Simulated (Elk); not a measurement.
## Momentum density of Sn (I4_1/amd)

```xyz
2
Lattice="-2.9196 2.9196 1.5938 2.9196 -2.9196 1.5938 2.9196 2.9196 -1.5938" Properties=species:S:1:pos:R:3 pbc="T T T"
Sn    0.0000    0.0000    0.0000
Sn    0.0000    2.9196    0.7969
```

Level of theory, where no other is named: LDA, all-electron APW+lo in Elk 11.2.3 with local patches, scalar-relativistic. k mesh 10×10×10, Fermi-Dirac smearing of 0.027 eV, RKmax 7.5. Cell and positions are as listed in the database, not relaxed. This phase needn't be the one found at ambient conditions.

The momentum density of the 40 electrons in bands (cores left out) is summed up to 8 bohr⁻¹ and integrated over planes: J(p) = ∬ ρ(p) d²p⊥, in electrons a cell per bohr⁻¹, impulse approximation, no correlation correction.

What are the directional profiles (Cartesian directions)?

```
p (bohr⁻¹)    J[x]    J[z]
      0.00  12.362  12.410
      0.25  11.954  11.930
      0.50  10.484  10.457
      0.75   7.985   7.999
      1.00   6.281   6.260
      1.25   5.820   5.816
      1.50   5.211   5.250
      1.75   4.523   4.499
      2.00   3.702   3.689
      2.25   3.013   3.009
      2.50   2.366   2.395
      2.75   1.814   1.836
      3.00   1.354   1.329
      3.25   0.984   0.985
      3.50   0.722   0.723
      3.75   0.517   0.526
      4.00   0.374   0.370
```

How many electrons have |p| along the first direction under 4 bohr⁻¹?

Twice the area under J[x] is 36.55 (the cutoff trims the planes, and the coarse grid in p adds an error of a per cent or so) of 40; the rest lies at higher momentum, in the tails that orthogonality to the cores and any tightly bound shells give, or beyond the cutoff.

Known limits: this read-out of Elk was held against a second program or published values on a few crystals only; momentum cutoff trims the tails of tight shells; anisotropy of a metal carries mesh noise.

Timing: the Elk run behind this (2 atoms in its input, one SCF iteration) took 6.3 min on one thread of Arm Neoverse N1. Command: `OMP_NUM_THREADS=1 elk`. The host was shared with other jobs.
